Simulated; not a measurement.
## Computed properties of SrBiO3 (P2_1/c)

All numbers come from a PAW code. Calculated for a static, non-magnetic cell.

The cell is SrBiO3 (P2_1/c) from a database structure; cell and atoms were relaxed with r2SCAN. Around Sr lie 6 O at 2.50–2.82 Å; around Bi lie 6 O at 2.31–2.33 Å; around Bi lie 6 O at 2.12–2.13 Å; around O lie 2 Bi at 2.13–2.33 Å and 2 Sr at 2.53–2.79 Å; around O lie 2 Bi at 2.12–2.31 Å and 2 Sr at 2.53–2.82 Å; around O lie 2 Bi at 2.13–2.33 Å and 2 Sr at 2.50–2.60 Å.

Space group P2_1/c (No. 14). a = 5.948 Å, b = 6.128 Å, c = 10.362 Å, α = 90.00°, β = 124.94°, γ = 90.00°
```tsv
atom	site	symmetry	x	y	z
Sr	4e	1	0.7364	0.4498	0.7507
Bi	2a	-1	0.0000	0.0000	0.0000
Bi	2d	-1	0.5000	0.0000	0.5000
O	4e	1	0.6297	0.2159	0.9409
O	4e	1	0.7338	0.6936	0.9474
O	4e	1	0.1577	0.5420	0.7626
```

Band edges at fixed r2SCAN geometry:
```csv
level,k mesh,gap (eV),kind,edges,least direct gap (eV)
PBE,6×4×4,0.56,indirect,C₂ → Y₂,1.23
PBE+SOC,6×4×4,0.47,indirect,C₂ → Y₂,1.15
r2SCAN,6×4×4,0.73,indirect,C₂ → Y₂,1.45
```
PBE, PBE+SOC: smearing of 0.02 eV; the others have fixed occupations.
Wave cutoffs: 420 eV, 500 eV (r2SCAN). Run but not listed, since they were read on a mesh alone, on too coarse a mesh, or into states of the vacuum: HSE06, PBE0.

With r2SCAN the valence top lies at C₂ and the conduction bottom at Y₂, 0.73 eV higher; the smallest vertical gap, at Y₂, is 1.45 eV. Spin-orbit coupling changes the PBE gap by -0.09 eV, to 0.47 eV.

Spin-orbit coupling moves the least or the direct gap by up to 0.09 eV, so it is at the margin where a tenth of an eV counts. All these functionals give a gap of the same kind, indirect.

Only the levels marked +SOC include spin-orbit coupling.

Timing: 5 timed runs behind this (inputs of 20 atoms) took 12 to 96 s of wall time each (median 21 s), on one NVIDIA H100 GPU, with 2 threads of AMD EPYC 7R13 (Zen 3). Of these: PBE band structure, 12 s; r2SCAN single point, 16 s; r2SCAN relaxation, 43 s; PBE relaxation, 96 s. This isn't a like-for-like benchmark. The hosts were shared with other jobs. The program was a development build.
